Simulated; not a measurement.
**Convergence of Ge₂Pt with the k-point mesh**

Method: DFT PBE, scalar-relativistic, plane waves, PAW.

```xyz
6
Lattice="5.8236 0.0205 -0.0182 0.0219 6.1964 0.0119 -0.0092 0.0056 2.9318" Properties=species:S:1:pos:R:3 pbc="T T T"
Ge    0.9535    3.7952    0.1743
Ge    4.9192    2.3424    0.0395
Ge    1.8769    0.6486    1.4870
Ge    3.8717    5.3273    1.4931
Pt   -0.0798    0.0848   -0.0091
Pt    2.9029    2.9875    1.5374
```

| Property | Result |
| --- | --- |
| plane-wave cutoff | 420 eV |
| occupation rule | Gaussian smearing, 0.1 eV |
| spin treatment | unpolarised |

The atoms stay fixed while the k-point mesh is varied. ΔE is the energy extrapolated to zero smearing, less that of the reference run (6×6×10). The cell was strained and its atoms displaced at random, so that forces don't vanish. The meshes are Γ-centred. Spin–orbit coupling is left out. Pressure is positive in compression.

Times are rough; the reference took 83 s on 1 thread of Intel(R) Xeon(R) Processor @ 2.70GHz, with other jobs on the host, peak memory 0.93 GiB.

(1) Tried: 1×1×1, 1×1×2, 2×2×4, 4×4×6, 6×6×10. From which k-point mesh on does the energy per atom stay within 100, 10 and 1 meV of the reference?

Results:

(1) 2×2×4 for 100 meV, 4×4×6 for 10 meV, none but the reference for 1 meV. The reference itself isn't shown to be converged. At 4×4×6, where the energy is within 10 meV, force components still miss by up to 0.057 eV/Å, where the largest force is 1.908 eV/Å.

```tsv
mesh	ΔE (meV/atom)	P (GPa)	largest change of a force component (eV/Å)	irreducible points	wall time (s)
1×1×1	-2118	-11.97	0.897	1	1.1
1×1×2	-151	5.94	0.873	2	1.3
2×2×4	75.6	3.80	0.209	12	5.1
4×4×6	-1.06	4.60	0.057	52	23
6×6×10	0.00	4.71	0.000	184	83
```